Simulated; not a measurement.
## Ti on a Zr site in ZrO2, calculated

Level of theory: PBE, no spin polarisation, scalar-relativistic; plane waves to 420 eV (PAW set soft_2), k-mesh 2×2×2 shifted by half a step.

The relaxed host crystal (Kohn–Sham gap 3.65 eV):

```yaml
crystal:
  lattice:
    - [5.18957, 0.00000, -0.01199]
    - [0.00000, 5.24208, 0.00000]
    - [-0.89213, 0.00000, 5.30374]
  atoms:
    - { symbol: Zr, position: [0.72423, 0.95621, 0.78997] }
    - { symbol: Zr, position: [0.72423, 0.54379, 0.28997] }
    - { symbol: Zr, position: [0.27577, 0.45621, 0.71003] }
    - { symbol: Zr, position: [0.27577, 0.04379, 0.21003] }
    - { symbol: O, position: [0.06498, 0.17365, 0.85000] }
    - { symbol: O, position: [0.06498, 0.32635, 0.35000] }
    - { symbol: O, position: [0.54902, 0.25675, 0.02447] }
    - { symbol: O, position: [0.45098, 0.75675, 0.47553] }
    - { symbol: O, position: [0.54902, 0.24325, 0.52447] }
    - { symbol: O, position: [0.45098, 0.74325, 0.97553] }
    - { symbol: O, position: [0.93502, 0.67365, 0.65000] }
    - { symbol: O, position: [0.93502, 0.82635, 0.15000] }
```

Supercell of 24 atoms, rows of the matrix [[-1,0,-1],[1,1,0],[1,-1,0]] times the cell vectors; Ti on a Zr site at (0.724, 0.956, 0.790) in fractions of the cell above. Atoms are relaxed at the host's cell. The cell loses 1 of its 8 Zr, so this is a heavily doped crystal.

Problem. How does the lattice relax around the defect, and where do the electrons go?

Solution. Distances from the Ti atom (Å), by shell of the perfect crystal:

```csv
shell,perfect crystal,"relaxed, charge 0"
2 O,2.07 (2.06 to 2.08),1.87 (1.84 to 1.91)
3 O,2.17,2.10 (2.01 to 2.16)
2 O,2.28 (2.27 to 2.30),2.45 (2.44 to 2.46)
```

```json
{"charge": "0", "gap of the cell on the mesh (eV)": "3.06", "carriers": "none in the bands"}
```

On this mesh the host's own supercell has a gap of 3.85 eV.

Formation energy of the neutral defect: 1.61 eV, taking atoms from and to the elements' standard states (no corrections for gases), so it belongs to those chemical potentials alone.

Caveats: semilocal functionals make gaps too small, which shifts levels too; small supercell, so energies and levels can be off by tenths of an eV; only one start was made, so other minima are possible.

Cost: 4 of the runs behind this (inputs of 12 to 24 atoms) needed 1.1 to 22 s of wall time each, on 8 threads of Arm Neoverse V2. For example: PBE single point (24 atoms), 1.1 s; PBE cell relaxation (12 atoms), 20 s; PBE relaxation (24 atoms), 22 s. Launch command: `dft run input.yaml --threads 8 --pin off --max-ram 16384MiB --backend cpu --events-out ev --progress --plain --runs-dir out`. This isn't a like-for-like benchmark. The machines were shared, and the program was a development build.
